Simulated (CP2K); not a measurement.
## CuPd (Skaergaardite) under changes of volume

One of the cells (13.339 Å³/atom); the others are scaled copies at fixed shape and fractional positions:

```xyz
2
Lattice="2.9880 0.0000 0.0000 0.0000 2.9880 0.0000 0.0000 0.0000 2.9880" Properties=species:S:1:pos:R:3 pbc="T T T"
Pd    1.4940    1.4940    1.4940
Cu    0.0000    0.0000    0.0000
```

| Property | Result |
| --- | --- |
| Program | CP2K 2026.2 |
| Functional | PBEsol |
| Potentials or basis | POTENTIAL_UZH Pd GTH-PBE-q18, Cu GTH-PBE-q11; TZVP-MOLOPT-PBE-GTH basis |
| Density cutoff | 6803 eV |
| k mesh | 9 × 9 × 9 |
| Occupations | fermi-dirac, width 0.05 eV |
| Spin | no spin polarisation |

| volume (Å³/atom) | energy over the lowest point (meV/atom) | pressure (GPa) |
| --- | --- | --- |
| 12.538 | 17.33 | 9.8 |
| 12.805 | 4.98 | 5.1 |
| 13.072 | 0.00 | 0.9 |
| 13.339 | 0.52 | -2.8 |
| 13.605 | ? | ? |
| 13.872 | 20.48 | -8.9 |
| 14.139 | 37.49 | -11.4 |

**Question.** What does the run at 13.605 Å³/atom give?

**Answer.** Energy over the lowest point 7.95 meV/atom; pressure -6.0 GPa.

Worked out: A Birch-Murnaghan fit of order 3 (a polynomial in V^(-2/3)) to the other rows has its minimum at 13.16 Å³/atom with B0 = V·E''(V) = 185 GPa and B' = 3.4. It gives 7.87 meV/atom at 13.605 Å³/atom, against the run's 7.95, and -dE/dV = -5.9 GPa, against -6.0.

Energies are extrapolated to zero smearing.

Caveats: the potentials were made for another functional, which shifts forces and pressure; the basis of atomic orbitals isn't converged, which shifts pressures, moduli and gaps.

Cost: 7 timed runs behind this (PBEsol single point; inputs of 2 atoms) needed 1.7 to 2.6 min of wall time each (median 1.8 min), on one thread of Arm Neoverse V2. Launch command: `OMP_NUM_THREADS=1 cp2k.psmp -i cupd_eos.inp -o cupd_eos.out`. The hosts were shared with other jobs, which can slow a run.
